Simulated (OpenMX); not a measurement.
# PtRh (R-3m) in OpenMX: equation of state

Aim: energy against volume of PtRh in PBE, for its equilibrium volume and stiffness.

Program: OpenMX 3.8.5. These are calculated values, not measurements. Logs are shortened: lines on timing, memory, paths and dates and some standing lists are left out, and cuts for length are marked.

### Step 1. Starting point

Symmetry: R-3m, No. 166, trigonal system. The conventional cell has a = 2.741 Å, b = 2.741 Å, c = 13.429 Å, α = 90.00°, β = 90.00°, γ = 120.00°. Around Pt (site symmetry -3m) lie 6 Pt at 2.74 Å and 6 Rh at 2.74 Å. Rh (site symmetry -3m) is surrounded by 6 Rh at 2.74 Å and 6 Pt at 2.74 Å.

The cell comes from a database or a generator and needn't be the stable form of this composition.

### Step 2. Single point, PBE, 14.27 Å³/atom (volume scaled by 0.98)

Contents of PtRh.dat:

```
System.CurrrentDirectory             ./
System.Name                          PtRh
DATA.PATH                            ./DFT_DATA13
level.of.stdout                      1
level.of.fileout                     0
Species.Number                       2
<Definition.of.Atomic.Species
  Pt  Pt7.0-s3p2d2f1         Pt_PBE13
  Rh  Rh7.0-s3p2d2           Rh_PBE13
Definition.of.Atomic.Species>

Atoms.Number                         2
Atoms.SpeciesAndCoordinates.Unit     FRAC
<Atoms.SpeciesAndCoordinates
    1  Pt    0.0000000000    0.0000000000    0.0000000000   8.000  8.000
    2  Rh    0.5000000000    0.5000000000    0.5000000000   7.500  7.500
Atoms.SpeciesAndCoordinates>

Atoms.UnitVectors.Unit               Ang
<Atoms.UnitVectors
     1.3610639997    0.7858106666    4.4461972358
    -1.3610639997    0.7858106666    4.4461972358
     0.0000000000   -1.5716213331    4.4461972358
Atoms.UnitVectors>

scf.XcType                           GGA-PBE
scf.SpinPolarization                 off
scf.ElectronicTemperature            580.226
scf.maxIter                          100
scf.EigenvalueSolver                 band
scf.Kgrid                            11 11 11
scf.Mixing.Type                      rmm-diisk
scf.Init.Mixing.Weight               0.05
scf.Min.Mixing.Weight                0.001
scf.Max.Mixing.Weight                0.3
scf.Mixing.History                   25
scf.Mixing.StartPulay                8
scf.criterion                        1.0e-8
MD.Type                              nomd
scf.Ngrid                            28 28 28
scf.energycutoff                     400.0
```

Potentials or basis: OpenMX 2013 PBE set, Pt7.0-s3p2d2f1, Rh7.0-s3p2d2, fixed grid of 28 × 28 × 28 points.

On the command line:

```console
openmx PtRh.dat -nt 1 > PtRh.std
```

PtRh.out:

```text
Required cutoff energy (Ryd) for 3D-grids = 402.0666
      Used cutoff energy (Ryd) for 3D-grids = 402.0666, 402.0666, 402.0666
  Num. of grids of a-, b-, and c-axes = 28, 28, 28

  Num.Grid1.    28
  Num.Grid2.    28
  Num.Grid3.    28

  Cell_Volume =    192.545311803926 (Bohr^3)
  GridVol     =      0.008771196784 (Bohr^3)
  Cell vectors (bohr) of the grid cell (gtv)
    gtv_a =  0.091858500441,  0.053034529956,  0.300074802387
    gtv_b = -0.091858500441,  0.053034529956,  0.300074802387
    gtv_c =  0.000000000000, -0.106069059906,  0.300074802387
    |gtv_a| =  0.318269590911
    |gtv_b| =  0.318269590911
    |gtv_c| =  0.318269590908

***********************************************************

***********************************************************
                  SCF history at MD= 1
***********************************************************

   SCF=   1  NormRD=  1.000000000000  Uele= -28.873210842198
   SCF=   2  NormRD=  0.924054069957  Uele= -28.977757434004
   SCF=   3  NormRD=  0.732640256372  Uele= -29.549862171982
   SCF=   4  NormRD=  1.234959544553  Uele= -29.841059732533
   SCF=   5  NormRD=  0.340558721130  Uele= -29.845207491584
   SCF=   6  NormRD=  0.215279745854  Uele= -29.873668538499
   SCF=   7  NormRD=  0.176292683683  Uele= -29.916768755846
   SCF=   8  NormRD=  0.115164133389  Uele= -29.985767863397
   SCF=   9  NormRD=  0.291525515091  Uele= -30.046980297978
   SCF=  10  NormRD=  0.046389759144  Uele= -30.048772709044
   SCF=  11  NormRD=  0.002858861179  Uele= -30.050217179722
   SCF=  12  NormRD=  0.001013944577  Uele= -30.050221152753
   SCF=  13  NormRD=  0.000381522826  Uele= -30.050230274459
   SCF=  14  NormRD=  0.000086785555  Uele= -30.050223341321
   SCF=  15  NormRD=  0.000016489605  Uele= -30.050222462213
   SCF=  16  NormRD=  0.000002986402  Uele= -30.050222439489
   SCF=  17  NormRD=  0.000000516846  Uele= -30.050222353877
   SCF=  18  NormRD=  0.000000183900  Uele= -30.050222354339

***********************************************************
        Total energy (Hartree) at MD = 1
***********************************************************

  Uele.        -30.050222354339

  Ukin.         70.064055456152
  UH0.       -3332.770785900326
  UH1.           0.020716770567
  Una.         -53.307910957349
  Unl.         -18.915062232086
  Uxc0.        -13.736181711834
  Uxc1.        -13.736181711834
  Ucore.      3186.808754211047
[... 150 lines left out ...]
   sum over m      0.003099630  0.003099630   0.006199260   0.000000000
  s           2    0.000747949  0.000747949   0.001495898   0.000000000
   sum over m      0.000747949  0.000747949   0.001495898   0.000000000
   sum over m+mul  0.352528126  0.352528126   0.705056253   0.000000000
  px          0    0.996447630  0.996447630   1.992895261   0.000000000
  py          0    0.996447632  0.996447632   1.992895263   0.000000000
  pz          0    0.997060855  0.997060855   1.994121709   0.000000000
   sum over m      2.989956117  2.989956117   5.979912234   0.000000000
  px          1    0.124024234  0.124024234   0.248048468   0.000000000
  py          1    0.124024127  0.124024127   0.248048254   0.000000000
  pz          1    0.120405008  0.120405008   0.240810015   0.000000000
   sum over m      0.368453369  0.368453369   0.736906738   0.000000000
   sum over m+mul  3.358409486  3.358409486   6.716818971   0.000000000
  d3z^2-r^2   0    0.807992901  0.807992901   1.615985801   0.000000000
  dx^2-y^2    0    0.837765389  0.837765389   1.675530779   0.000000000
  dxy         0    0.837765379  0.837765379   1.675530759   0.000000000
  dxz         0    0.848394260  0.848394260   1.696788519   0.000000000
  dyz         0    0.848394321  0.848394321   1.696788642   0.000000000
   sum over m      4.180312250  4.180312250   8.360624499   0.000000000
  d3z^2-r^2   1    0.008218132  0.008218132   0.016436263   0.000000000
  dx^2-y^2    1    0.010079132  0.010079132   0.020158265   0.000000000
  dxy         1    0.010079053  0.010079053   0.020158106   0.000000000
  dxz         1    0.012315153  0.012315153   0.024630305   0.000000000
  dyz         1    0.012315203  0.012315203   0.024630405   0.000000000
   sum over m      0.053006673  0.053006673   0.106013345   0.000000000
   sum over m+mul  4.233318922  4.233318922   8.466637844   0.000000000
  f5z^2-3r^2  0    0.014189321  0.014189321   0.028378641   0.000000000
  f5xz^2-xr^2 0    0.009013002  0.009013002   0.018026003   0.000000000
  f5yz^2-yr^2 0    0.009012992  0.009012992   0.018025984   0.000000000
  fzx^2-zy^2  0    0.011365896  0.011365896   0.022731792   0.000000000
  fxyz        0    0.011365900  0.011365900   0.022731801   0.000000000
  fx^3-3*xy^2 0    0.009745550  0.009745550   0.019491100   0.000000000
  f3yx^2-y^3  0    0.014404909  0.014404909   0.028809818   0.000000000
   sum over m      0.079097569  0.079097569   0.158195139   0.000000000
   sum over m+mul  0.079097569  0.079097569   0.158195139   0.000000000

    2   Rh          Up spin      Down spin     Sum           Diff
            multiple
  s           0    0.256366783  0.256366783   0.512733567   0.000000000
   sum over m      0.256366783  0.256366783   0.512733567   0.000000000
  s           1   -0.005616636 -0.005616636  -0.011233272   0.000000000
   sum over m     -0.005616636 -0.005616636  -0.011233272   0.000000000
  s           2    0.000427226  0.000427226   0.000854452   0.000000000
   sum over m      0.000427226  0.000427226   0.000854452   0.000000000
   sum over m+mul  0.251177373  0.251177373   0.502354747   0.000000000
  px          0    0.997738743  0.997738743   1.995477485   0.000000000
  py          0    0.997738778  0.997738778   1.995477556   0.000000000
  pz          0    0.997132608  0.997132608   1.994265216   0.000000000
   sum over m      2.992610129  2.992610129   5.985220258   0.000000000
  px          1    0.104807603  0.104807603   0.209615206   0.000000000
  py          1    0.104807575  0.104807575   0.209615149   0.000000000
  pz          1    0.109223061  0.109223061   0.218446122   0.000000000
   sum over m      0.318838239  0.318838239   0.637676478   0.000000000
   sum over m+mul  3.311448368  3.311448368   6.622896735   0.000000000
  d3z^2-r^2   0    0.759160942  0.759160942   1.518321884   0.000000000
  dx^2-y^2    0    0.775332096  0.775332096   1.550664193   0.000000000
  dxy         0    0.775333419  0.775333419   1.550666837   0.000000000
  dxz         0    0.809208647  0.809208647   1.618417293   0.000000000
  dyz         0    0.809208785  0.809208785   1.618417570   0.000000000
   sum over m      3.928243889  3.928243889   7.856487778   0.000000000
  d3z^2-r^2   1   -0.004295853 -0.004295853  -0.008591705   0.000000000
  dx^2-y^2    1   -0.004756918 -0.004756918  -0.009513835   0.000000000
  dxy         1   -0.004756888 -0.004756888  -0.009513775   0.000000000
  dxz         1   -0.000207091 -0.000207091  -0.000414183   0.000000000
  dyz         1   -0.000206984 -0.000206984  -0.000413968   0.000000000
   sum over m     -0.014223734 -0.014223734  -0.028447467   0.000000000
   sum over m+mul  3.914020155  3.914020155   7.828040310   0.000000000

***********************************************************
       xyz-coordinates (Ang) and forces (Hartree/Bohr)
***********************************************************

<coordinates.forces
  2
    1    Pt     0.00000   0.00000   0.00000  -0.000000000034 -0.000000000000  0.000000000000
    2    Rh     0.00000   0.00000   6.66930   0.000000000034  0.000000000000  0.000000000000
coordinates.forces>

***********************************************************
       Fractional coordinates of the final structure
***********************************************************

     1     Pt     0.00000000000000   0.00000000000000   0.00000000000000
     2     Rh     0.50000000000000   0.50000000000000   0.50000000000000
```

PtRh.std:

```text
*******************************************************
 Welcome to OpenMX   Ver. 3.8.5
 Copyright (C), 2002-2014, T. Ozaki
 OpenMX comes with ABSOLUTELY NO WARRANTY.
 This is free software, and you are welcome to
 redistribute it under the constitution of the GNU-GPL.
*******************************************************
[... 203 lines left out ...]
  Uzs   =       0.000000000000
  Uzo   =       0.000000000000
  Uef   =       0.000000000000
  UvdW  =       0.000000000000
  Utot  =    -175.572596075663

*******************************************************
             MD or geometry opt. at MD = 1
*******************************************************

outputting data on grids to files...

The calculation was normally finished.
```

Run time: 7.1 min. Hardware: 1 thread of Intel Xeon Platinum 8375C at 2.90GHz (Ice Lake), shared host; peak memory 0.67 GiB.

What came out:

```yaml
Free_energy: -4777.6077 eV
Band_gap_on_the_k_mesh: none (metal or under the smearing width)
Mulliken_charges: Pt -0.05; Rh +0.05 e
```

Caveat: Mulliken charges move with the basis; the basis of atomic orbitals isn't converged, which shifts pressures, moduli and gaps.

### Step 3. Single point, PBE, 14.85 Å³/atom (volume scaled by 1.02)

PtRh.dat: that of step 2 with these lines changed.

```diff
@@ -20,5 +20,5 @@
 <Atoms.UnitVectors
-     1.3610639997    0.7858106666    4.4461972358
-    -1.3610639997    0.7858106666    4.4461972358
-     0.0000000000   -1.5716213331    4.4461972358
+     1.3793354954    0.7963597196    4.5058848579
+    -1.3793354954    0.7963597196    4.5058848579
+     0.0000000000   -1.5927194390    4.5058848579
 Atoms.UnitVectors>
```

Potentials or basis: OpenMX 2013 PBE set, Pt7.0-s3p2d2f1, Rh7.0-s3p2d2, fixed grid of 28 × 28 × 28 points.

On the command line:

```console
openmx PtRh.dat -nt 1 > PtRh.std
```

Run time: 6.5 min. Hardware: 1 thread of Intel Xeon Platinum 8375C at 2.90GHz (Ice Lake), shared host; peak memory 0.66 GiB.

The run converged. Its results:

| Property | Result |
| --- | --- |
| Free energy | -4777.6984 eV |
| Band gap on the k mesh | none (metal or under the smearing width) |
| Mulliken charges | Pt -0.05; Rh +0.05 e |

Caveat: Mulliken charges move with the basis; the basis of atomic orbitals isn't converged, which shifts pressures, moduli and gaps.

### Step 4. Single point, PBE, 13.97 Å³/atom (volume scaled by 0.96)

PtRh.dat: that of step 3 with these lines changed.

```diff
@@ -20,5 +20,5 @@
 <Atoms.UnitVectors
-     1.3793354954    0.7963597196    4.5058848579
-    -1.3793354954    0.7963597196    4.5058848579
-     0.0000000000   -1.5927194390    4.5058848579
+     1.3517413509    0.7804282328    4.4157428743
+    -1.3517413509    0.7804282328    4.4157428743
+     0.0000000000   -1.5608564656    4.4157428743
 Atoms.UnitVectors>
```

On the command line:

```console
openmx PtRh.dat -nt 1 > PtRh.std
```

Wall time 7.4 min (1 thread of Intel Xeon Platinum 8375C at 2.90GHz (Ice Lake), shared host); peak memory 0.68 GiB.

Results (log left out):

* Free energy: -4777.5268 eV
* Band gap on the k mesh: none (metal or under the smearing width)
* Mulliken charges: Pt -0.05; Rh +0.05 e

Caveat: Mulliken charges move with the basis; the basis of atomic orbitals isn't converged, which shifts pressures, moduli and gaps.

### Step 5. Single point, PBE, 15.14 Å³/atom (volume scaled by 1.04)

PtRh.dat: that of step 4 with these lines changed.

```diff
@@ -20,5 +20,5 @@
 <Atoms.UnitVectors
-     1.3517413509    0.7804282328    4.4157428743
-    -1.3517413509    0.7804282328    4.4157428743
-     0.0000000000   -1.5608564656    4.4157428743
+     1.3882924703    0.8015310315    4.5351446703
+    -1.3882924703    0.8015310315    4.5351446703
+     0.0000000000   -1.6030620629    4.5351446703
 Atoms.UnitVectors>
```

On the command line:

```console
openmx PtRh.dat -nt 1 > PtRh.std
```

Wall time 7.1 min (1 thread of Intel Xeon Platinum 8375C at 2.90GHz (Ice Lake), shared host); peak memory 0.66 GiB.

It converged, with:

```
Free energy            : -4777.7125 eV
Band gap on the k mesh : none (metal or under the smearing width)
Mulliken charges       : Pt -0.05; Rh +0.05 e
```

Caveat: Mulliken charges move with the basis; the basis of atomic orbitals isn't converged, which shifts pressures, moduli and gaps.

### Step 6. Single point, PBE, 13.68 Å³/atom (volume scaled by 0.94)

PtRh.dat: that of step 5 with these lines changed.

```diff
@@ -20,5 +20,5 @@
 <Atoms.UnitVectors
-     1.3882924703    0.8015310315    4.5351446703
-    -1.3882924703    0.8015310315    4.5351446703
-     0.0000000000   -1.6030620629    4.5351446703
+     1.3422883049    0.7749705142    4.3848625432
+    -1.3422883049    0.7749705142    4.3848625432
+     0.0000000000   -1.5499410283    4.3848625432
 Atoms.UnitVectors>
```

Potentials or basis: OpenMX 2013 PBE set, Pt7.0-s3p2d2f1, Rh7.0-s3p2d2, fixed grid of 28 × 28 × 28 points.

On the command line:

```console
openmx PtRh.dat -nt 1 > PtRh.std
```

It took 6.7 min on 1 thread of Intel Xeon Platinum 8375C at 2.90GHz (Ice Lake), shared host; peak memory 0.68 GiB.

The run converged. Its results:

```yaml
Free_energy: -4777.4168 eV
Band_gap_on_the_k_mesh: none (metal or under the smearing width)
Mulliken_charges: Pt -0.05; Rh +0.05 e
```

Caveat: Mulliken charges move with the basis; the basis of atomic orbitals isn't converged, which shifts pressures, moduli and gaps.

### Step 7. Single point, PBE, 15.43 Å³/atom (volume scaled by 1.06)

PtRh.dat: that of step 6 with these lines changed.

```diff
@@ -20,5 +20,5 @@
 <Atoms.UnitVectors
-     1.3422883049    0.7749705142    4.3848625432
-    -1.3422883049    0.7749705142    4.3848625432
-     0.0000000000   -1.5499410283    4.3848625432
+     1.3971353359    0.8066364623    4.5640317209
+    -1.3971353359    0.8066364623    4.5640317209
+     0.0000000000   -1.6132729245    4.5640317209
 Atoms.UnitVectors>
```

On the command line:

```console
openmx PtRh.dat -nt 1 > PtRh.std
```

Run time: 5.7 min. Hardware: 1 thread of Intel Xeon Platinum 8375C at 2.90GHz (Ice Lake), shared host; peak memory 0.66 GiB.

Results (log left out):

```
Free energy            : -4777.7089 eV
Band gap on the k mesh : none (metal or under the smearing width)
Mulliken charges       : Pt -0.05; Rh +0.05 e
```

Caveat: Mulliken charges move with the basis; the basis of atomic orbitals isn't converged, which shifts pressures, moduli and gaps.

### Step 8. Equation of state, PBE

This step only gathers the single runs of the series.

It converged, with:

```yaml
Equilibrium_volume: 15.22 Å³/atom
Bulk_modulus_at_fixed_shape_and_positions: 245 GPa
Pressure_derivative_of_the_bulk_modulus: "5.1 (rough: it moves with the points fitted)"
```

Energy against volume, from the lowest point:
```
volume (Å³/atom)  energy (meV/atom)
          13.684             147.84
          13.975              92.84
          14.266              52.35
          14.557              24.08
          14.848               7.01
          15.140               0.00
          15.431               1.75
```

Caveat: volumes in these bases differ from converged ones by about 1 %, for some elements by several; the cell was scaled at fixed shape and fractional positions, which overstates the stiffness of a crystal with free parameters, most of all of layers and chains; the basis of atomic orbitals isn't converged, which shifts pressures, moduli and gaps. Spin-orbit coupling is left out, which matters for the levels of Pt.
